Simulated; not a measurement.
# Varying the input for CrIr3

All trials start from this input:

```yaml
crystal:
  lattice:
    - [3.8141374133, 0.0, 0.0]
    - [0.0, 3.8141374133, 0.0]
    - [0.0, 0.0, 3.8141374133]
  atoms:
    - { symbol: Cr, position: [0.0, 0.0, 0.0], spin: -3.0 }
    - { symbol: Ir, position: [0.0, 0.5, 0.5], spin: 1.0 }
    - { symbol: Ir, position: [0.5, 0.5, 0.0], spin: 1.0 }
    - { symbol: Ir, position: [0.5, 0.0, 0.5], spin: 1.0 }
basis:
  ecutwfc: 420
kpoints:
  mp_grid: { grid: [4, 4, 4] }
hamiltonian:
  xc: pbe
scf:
  occupations: { method: gaussian, width: 0.1 }
  lower_state_search: "off"
output:
  forces: true
  stress: true
  eigenvalues: true
  populations: true
magnetization:
  spin_polarized: true
```

Command:

```bash
dft run input.yaml --threads 1 --pin off --max-ram 1331MiB --backend cpu --events-out ev --progress --plain --runs-dir out
```

The run converges in 17 SCF iterations on 10 irreducible k-points: pressure 0.99 GPa, no gap, cell moment -0.95 μB. It warns that the starting moments were lost.

The inputs are trials, many of them unsound on purpose. Their numbers show the effect of the settings and aren't properties of the material. Each trial's input is given as a difference from the reference's; energies are extrapolated to zero smearing where there is one, and pressure is positive in compression.

**Question.** Trial 1:

```diff
 crystal:
   atoms:
-    - { symbol: Cr, position: [0.0, 0.0, 0.0], spin: -3.0 }
-    - { symbol: Ir, position: [0.0, 0.5, 0.5], spin: 1.0 }
-    - { symbol: Ir, position: [0.5, 0.5, 0.0], spin: 1.0 }
-    - { symbol: Ir, position: [0.5, 0.0, 0.5], spin: 1.0 }
+    - { symbol: Cr, position: [0.0, 0.0, 0.0], spin: -1.77 }
+    - { symbol: Ir, position: [0.0, 0.5, 0.5], spin: 0.24 }
+    - { symbol: Ir, position: [0.5, 0.5, 0.0], spin: 0.24 }
+    - { symbol: Ir, position: [0.5, 0.0, 0.5], spin: 0.24 }
 basis:
+  ecutrho_ratio: 6
 kpoints:
-  mp_grid: { grid: [4, 4, 4] }
+  mp_grid: { kspacing: 0.65 }
```

How does this run end?

**Answer.** The run converges in 19 SCF iterations on 4 irreducible k-points: energy 35.5 meV per atom above the reference, pressure 3.03 GPa, no gap, cell moment -0.62 μB.

**Question.** Trial 2 (origin moved):

```diff
 crystal:
   atoms:
-    - { symbol: Cr, position: [0.0, 0.0, 0.0], spin: -3.0 }
-    - { symbol: Ir, position: [0.0, 0.5, 0.5], spin: 1.0 }
-    - { symbol: Ir, position: [0.5, 0.5, 0.0], spin: 1.0 }
-    - { symbol: Ir, position: [0.5, 0.0, 0.5], spin: 1.0 }
+    - { symbol: Cr, position: [0.083, 0.883, 0.8], spin: -1.77 }
+    - { symbol: Ir, position: [0.083, 1.383, 1.3], spin: 0.24 }
+    - { symbol: Ir, position: [0.583, 1.383, 0.8], spin: 0.24 }
+    - { symbol: Ir, position: [0.583, 0.883, 1.3], spin: 0.24 }
+  symmetry: { detect: false }
 basis:
-  ecutwfc: 420
+  ecutwfc: 180
 kpoints:
-  mp_grid: { grid: [4, 4, 4] }
+  mp_grid: { grid: [2, 2, 2] }
 scf:
-  occupations: { method: gaussian, width: 0.1 }
+  occupations: { method: cold, width: 0.038 }
+  max_iter: 300
 output:
+  dos: { projected: true }
```

How does this run end?

**Answer.** The run converges in 46 SCF iterations on 8 irreducible k-points: energy 16.97 eV per atom above the reference, pressure -68.06 GPa (unreliable at so low a cutoff), no gap, cell moment -0.06 μB. It warns that the cutoff lies under the recommended one, 420 eV for these potentials; that the starting moments were lost; that the state wasn't tested for a lower one.

**Question.** Trial 3:

```diff
 crystal:
   atoms:
-    - { symbol: Cr, position: [0.0, 0.0, 0.0], spin: -3.0 }
-    - { symbol: Ir, position: [0.0, 0.5, 0.5], spin: 1.0 }
-    - { symbol: Ir, position: [0.5, 0.5, 0.0], spin: 1.0 }
-    - { symbol: Ir, position: [0.5, 0.0, 0.5], spin: 1.0 }
+    - { symbol: Cr, position: [0.0, 0.0, 0.0], spin: -1.77 }
+    - { symbol: Ir, position: [0.0, 0.5, 0.5], spin: 0.24 }
+    - { symbol: Ir, position: [0.5, 0.5, 0.0], spin: 0.24 }
+    - { symbol: Ir, position: [0.5, 0.0, 0.5], spin: 0.24 }
 kpoints:
-  mp_grid: { grid: [4, 4, 4] }
+  mp_grid: { kspacing: 1.1 }
 scf:
-  occupations: { method: gaussian, width: 0.1 }
+  occupations: { method: cold, width: "0.02 Ry" }
+  eigensolver: { real_solve: false }
+  max_iter: 57
```

How does this run end?

**Answer.** The run converges in 15 SCF iterations on 4 irreducible k-points: energy 104 meV per atom below the reference, pressure 0.45 GPa, no gap, cell moment -2.75 μB. It warns that the state wasn't tested for a lower one.

**Question.** Trial 4:

```diff
 crystal:
   atoms:
-    - { symbol: Cr, position: [0.0, 0.0, 0.0], spin: -3.0 }
-    - { symbol: Ir, position: [0.0, 0.5, 0.5], spin: 1.0 }
-    - { symbol: Ir, position: [0.5, 0.5, 0.0], spin: 1.0 }
-    - { symbol: Ir, position: [0.5, 0.0, 0.5], spin: 1.0 }
+    - { symbol: Cr, position: [0.0, 0.0, 0.0], spin: -1.77 }
+    - { symbol: Ir, position: [0.0, 0.5, 0.5], spin: 0.24 }
+    - { symbol: Ir, position: [0.5, 0.5, 0.0], spin: 0.24 }
+    - { symbol: Ir, position: [0.5, 0.0, 0.5], spin: 0.24 }
 kpoints:
-  mp_grid: { grid: [4, 4, 4] }
+  mp_grid: { grid: [1, 1, 1] }
 scf:
-  occupations: { method: gaussian, width: 0.1 }
+  occupations: { method: fermi_dirac, width: 0.22 }
```

What does the program give?

**Answer.** The run converges in 23 SCF iterations on 1 irreducible k-point: energy 3.66 eV per atom above the reference (the smearing is far too wide for the extrapolation to zero width), pressure 70.96 GPa, cell moment -8.51 μB. It warns that the starting moments were lost.

Cost: 5 timed runs behind this (PBE single point; inputs of 4 atoms) took 6.6 to 22 s of wall time each (median 15 s), on one thread (processor not recorded). The program was a development build.
